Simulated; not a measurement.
# An input for CoSi2

CoSi2 is taken as an experimental structure (space group Fm-3m), 3 atoms in the cell. Source: COD entry 9009010; it may be a high-temperature, high-pressure or metastable form.

All numbers below come from a development build ahead of 0.2.0, DFT, r2SCAN, PAW, plane waves, scalar-relativistic.

```yaml
crystal:
  lattice:
    - [0.0, 2.678, 2.678]
    - [2.678, 0.0, 2.678]
    - [2.678, 2.678, 0.0]
  atoms:
    - { symbol: Co, position: [0.0, 0.0, 0.0], spin: 3.0 }
    - { symbol: Si, position: [0.25, 0.25, 0.25] }
    - { symbol: Si, position: [0.75, 0.75, 0.75] }
magnetization:
  spin_polarized: true
hamiltonian:
  xc: r2scan
  pseudopotentials: { kind: paw }
basis:
  ecutwfc: 500
kpoints:
  mp_grid: { grid: [8, 8, 8] }
scf:
  occupations: { method: fermi_dirac, width: 0.1 }
  lower_state_search: "off"
  algorithm: density_mixing
  max_iter: 100
  mixing: { algorithm: broyden, ndim: 8, beta: 1.2 }
output:
  forces: true
  stress: true
```

With one magnetic atom in the cell its copies can only be parallel; orders in a larger cell may lie lower. Only one magnetic start was run, with no search, so the state need not be the lowest.

Command:
```sh
dft run input.yaml --threads 2 --pin off --max-ram 5120MiB --backend cpu --events-out ev --progress --plain --runs-dir out
```

Machine: 2 threads of Arm Neoverse V1, with other jobs on the host.

Q: Does the program run this input?

A: No, it refuses it: invalid value for `scf.mixing.beta`: must be finite and in (0, 1]; got 1.2

Q: What has to change?

A: The setting at fault is “Broyden, β 1.2, history 8”: with the default settings (Broyden mixing, preconditioner Kerker) the same cell converges in 20 iterations, non-magnetic, no gap on the k-mesh.
